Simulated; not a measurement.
# HfC (Fm-3m): a series of runs, part 2 of 2

Earlier steps stand in the parts before.

### 4 Single point, r2SCAN+D4, collinear spin, ferromagnetic start, 12.32 Å³/atom (volume scaled by 0.98)

File input.yaml:

```yaml
crystal:
  lattice:
    - [0.0, 2.309395503, 2.309395503]
    - [2.309395503, 0.0, 2.309395503]
    - [2.309395503, 2.309395503, 0.0]
  atoms:
    - { symbol: Hf, position: [0.5, 0.5, 0.5], spin: 0.5 }
    - { symbol: C, position: [0.0, 0.0, 0.0] }
kpoints:
  mp_grid: { grid: [10, 10, 10] }
scf:
  occupations: { method: fermi_dirac, width: 0.05 }
hamiltonian:
  xc: r2scan
  dispersion: d4
  pseudopotentials: { kind: all_electron, lapw: { basis_error: 0.0005 } }
magnetization:
  spin_polarized: true
output:
  forces: true
  stress: true
  eigenvalues: true
```

Command:

```bash
dft run input.yaml --threads 1 --pin off --max-ram 2560MiB --backend cpu --events-out ev --progress --plain --runs-dir out
```

Wall time 24 s (1 thread of AMD EPYC 9R45 (Zen 5), shared host); peak memory 0.63 GiB.

Results (log left out):

```yaml
Free_energy: -411334.6388 eV
Pressure: 2.4 GPa
Band_gap_on_the_k_mesh: none (metal or under the smearing width)
Net_moment: 0.00 μB per cell
Absolute_moment: 0.00 μB per cell
```

Caveat: pairwise dispersion overbinds metals, which lowers pressure and volume; the starting moments weren't kept.

### 5 Single point, r2SCAN+D4, collinear spin, ferromagnetic start, 12.57 Å³/atom

Changes to input.yaml since step 4:

```diff
@@ -2,5 +2,5 @@
   lattice:
-    - [0.0, 2.309395503, 2.309395503]
-    - [2.309395503, 0.0, 2.309395503]
-    - [2.309395503, 2.309395503, 0.0]
+    - [0.0, 2.325, 2.325]
+    - [2.325, 0.0, 2.325]
+    - [2.325, 2.325, 0.0]
   atoms:
```

Command:

```bash
dft run input.yaml --threads 1 --pin off --max-ram 2560MiB --backend cpu --events-out ev --progress --plain --runs-dir out
```

It took 24 s on 1 thread of AMD EPYC 9R45 (Zen 5), shared host; peak memory 0.63 GiB.

Results (log left out):

```
Free energy            : -411334.6384 eV
Pressure               : -2.6 GPa
Band gap on the k mesh : none (metal or under the smearing width)
Net moment             : 0.00 μB per cell
Absolute moment        : 0.00 μB per cell
```

Caveat: pairwise dispersion overbinds metals, which lowers pressure and volume; the starting moments weren't kept.

### 6 Single point, r2SCAN+D4, collinear spin, ferromagnetic start, 12.82 Å³/atom (volume scaled by 1.02)

Changes to input.yaml since step 5:

```diff
@@ -2,5 +2,5 @@
   lattice:
-    - [0.0, 2.325, 2.325]
-    - [2.325, 0.0, 2.325]
-    - [2.325, 2.325, 0.0]
+    - [0.0, 2.3403977997, 2.3403977997]
+    - [2.3403977997, 0.0, 2.3403977997]
+    - [2.3403977997, 2.3403977997, 0.0]
   atoms:
```

Potentials or basis: all-electron LAPW, scalar-relativistic.

Command:

```bash
dft run input.yaml --threads 1 --pin off --max-ram 2560MiB --backend cpu --events-out ev --progress --plain --runs-dir out
```

It took 24 s on 1 thread of AMD EPYC 9R45 (Zen 5), shared host; peak memory 0.63 GiB.

It converged, with:

```
Free energy            : -411334.6232 eV
Pressure               : -7.1 GPa
Band gap on the k mesh : none (metal or under the smearing width)
Net moment             : 0.00 μB per cell
Absolute moment        : 0.00 μB per cell
```

Caveat: pairwise dispersion overbinds metals, which lowers pressure and volume; the starting moments weren't kept.

### 7 Single point, r2SCAN+D4, collinear spin, ferromagnetic start, 13.07 Å³/atom (volume scaled by 1.04)

Changes to input.yaml since step 6:

```diff
@@ -2,5 +2,5 @@
   lattice:
-    - [0.0, 2.3403977997, 2.3403977997]
-    - [2.3403977997, 0.0, 2.3403977997]
-    - [2.3403977997, 2.3403977997, 0.0]
+    - [0.0, 2.3555956139, 2.3555956139]
+    - [2.3555956139, 0.0, 2.3555956139]
+    - [2.3555956139, 2.3555956139, 0.0]
   atoms:
```

Command:

```bash
dft run input.yaml --threads 1 --pin off --max-ram 2560MiB --backend cpu --events-out ev --progress --plain --runs-dir out
```

Run time: 23 s. Hardware: 1 thread of AMD EPYC 9R45 (Zen 5), shared host; peak memory 0.63 GiB.

It converged, with:

| Quantity | Value |
| --- | --- |
| Free energy | -411334.5945 eV |
| Pressure | -11.2 GPa |
| Band gap on the k mesh | none (metal or under the smearing width) |
| Net moment | 0.00 μB per cell |
| Absolute moment | 0.00 μB per cell |

Caveat: pairwise dispersion overbinds metals, which lowers pressure and volume; the starting moments weren't kept.

### 8 Single point, r2SCAN+D4, collinear spin, ferromagnetic start, 13.32 Å³/atom (volume scaled by 1.06)

Changes to input.yaml since step 7:

```diff
@@ -2,5 +2,5 @@
   lattice:
-    - [0.0, 2.3555956139, 2.3555956139]
-    - [2.3555956139, 0.0, 2.3555956139]
-    - [2.3555956139, 2.3555956139, 0.0]
+    - [0.0, 2.3705998121, 2.3705998121]
+    - [2.3705998121, 0.0, 2.3705998121]
+    - [2.3705998121, 2.3705998121, 0.0]
   atoms:
```

Command:

```bash
dft run input.yaml --threads 1 --pin off --max-ram 2560MiB --backend cpu --events-out ev --progress --plain --runs-dir out
```

Run time: 26 s. Hardware: 1 thread of AMD EPYC 9R45 (Zen 5), shared host; peak memory 0.62 GiB.

Results (log left out):

```
Free energy            : -411334.5536 eV
Pressure               : -14.9 GPa
Band gap on the k mesh : none (metal or under the smearing width)
Net moment             : 0.00 μB per cell
Absolute moment        : 0.00 μB per cell
```

Caveat: pairwise dispersion overbinds metals, which lowers pressure and volume; the starting moments weren't kept.

### 9 Equation of state, r2SCAN+D4, collinear spin, ferromagnetic start

Potentials or basis: all-electron LAPW, scalar-relativistic.

This step only gathers the single runs of the series.

What came out:

```
Equilibrium volume                      : 12.44 Å³/atom
Bulk modulus                            : 247 GPa
Pressure derivative of the bulk modulus : 3.9
```

Energy against volume, from the lowest point:
```
volume (Å³/atom)  energy (meV/atom)
          11.814              25.11
          12.065               8.03
          12.317               0.00
          12.568               0.17
          12.819               7.78
          13.071              22.12
          13.322              42.58
```

Caveat: the starting moments weren't kept. Spin-orbit coupling is left out, which matters for the levels of Hf.

### 10 For comparison

An earlier run on the cell as given: functional PBE; potentials or basis all-electron LAPW, scalar-relativistic; cutoff 303 eV (chosen from the basis error); basis error allowed 0.001 eV/atom; k mesh 10 × 10 × 10; occupations fermi-dirac, width 0.05 eV; no spin polarisation.

* Pressure: 0.3 GPa
* Band gap on the k mesh: none (metal or under the smearing width)
* Loewdin charges: Hf +0.75; C -0.71 e
